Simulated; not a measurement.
## Two inputs for KAs4ClO6

Cell: a COD entry.

```cif
data_KAs4ClO6
_symmetry_space_group_name_H-M 'P6/mmm'
_symmetry_Int_Tables_number 191
_cell_length_a 5.2520
_cell_length_b 5.2520
_cell_length_c 8.8800
_cell_angle_alpha 90.000
_cell_angle_beta 90.000
_cell_angle_gamma 120.000
loop_
_atom_site_label
_atom_site_type_symbol
_atom_site_symmetry_multiplicity
_atom_site_Wyckoff_symbol
_atom_site_fract_x
_atom_site_fract_y
_atom_site_fract_z
K K 1 b 0.0000 0.0000 0.5000
As As 4 h 0.3333 0.6667 0.2053
Cl Cl 1 a 0.0000 0.0000 0.0000
O O 6 i 0.5000 0.0000 0.3136
```

One atom of each set is listed.

Reference run. Computed with an electronic-structure code: DFT, PBE, plane waves and PAW, scalar-relativistic, 420 eV cutoff, Γ-centred 5×5×3 k-points, Fermi–Dirac smearing 0.02 eV.

**Question.** The input is changed as follows: `magnetization`: not typed → {spin_polarized: true}; `kpoints.mp_grid.shift`: not typed → [0.5, 0.5, 0.5]. What happens to V_zz (10²¹ V/m²) and η?

**Answer.** 

```csv
site,V_zz reference,η reference,V_zz changed,η changed
K,1.05,0.00,1.05,0.00
As,-23.8,0.00,-23.8,0.00
Cl,-0.078,0.00,-0.078,0.00
O,10.00,0.76,10.00,0.77
```

No V_zz moves by more than 0.01. SCF iterations: 7 and 14. New warnings: seeded moment not kept, symmetry narrowed by mesh.

On the reference run: At this cell the principal stresses reach 5 GPa in size with PBE, which can matter for small gradients. The largest force is 1.3 eV/Å, so the atoms aren't at the calculated equilibrium and relaxing them would move these values.

Of two timed runs behind this (inputs of 12 atoms), the shorter took 15 s of wall time and the longer 60 s, on one thread of Arm Neoverse V1. Launch command: `dft run input.yaml --threads 1 --pin off --max-ram 2560MiB --backend cpu --events-out ev --progress --plain --runs-dir out`. The hosts were shared with other jobs. The program was a development build.
